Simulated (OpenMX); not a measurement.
Runs of OpenMX 3.8.5 on AlIr. The structure is cubic, space group Pm-3m (No. 221). Conventional cell: a = 2.995 Å, b = 2.995 Å, c = 2.995 Å, α = 90.00°, β = 90.00°, γ = 90.00°. Ir (site symmetry m-3m) has 8 Al at 2.59 Å as nearest neighbours. Around Al (site symmetry m-3m) lie 8 Ir at 2.59 Å. The cell comes from a database or a generator and needn't be the stable form of this composition.

| level | gap on the mesh (eV) | pressure (GPa) |
| --- | --- | --- |
| PBE+D3(BJ) | none | -1.7 |
| PBE+D3 | none | (a) |
| PBE+D4 | none | -2.0 |
| PBE | none | 5.5 |

Alike in all rows: task single point; potentials or basis OpenMX 2013 PBE set, Ir7.0-s3p2d2f1, Al7.0-s2p2d1, grid cutoff 400 Ry; no spin polarisation; cell as given; k mesh 7 × 7 × 7; smearing fermi-dirac 0.05 eV.

Problem. Estimate the missing entries.

Solution. (a) -1.9.

Caveats: the basis of atomic orbitals isn't converged, which shifts pressures, moduli and gaps; pairwise dispersion overbinds metals, which lowers pressure and volume (some runs).

A k mesh can miss the band edges, and the runs leave out spin-orbit coupling on Ir.

A gap of «none» marks a metal or a gap under the smearing width.

Wall time of the runs with 2 atoms in the input: PBE+D3(BJ) single point, 1.9 min; PBE+D4 single point, 1.9 min; PBE single point, 1.9 min; PBE+D3 single point, 1.9 min. They ran on one thread of Arm Neoverse V2. This isn't a like-for-like benchmark. The hosts were shared, so the times are rough.
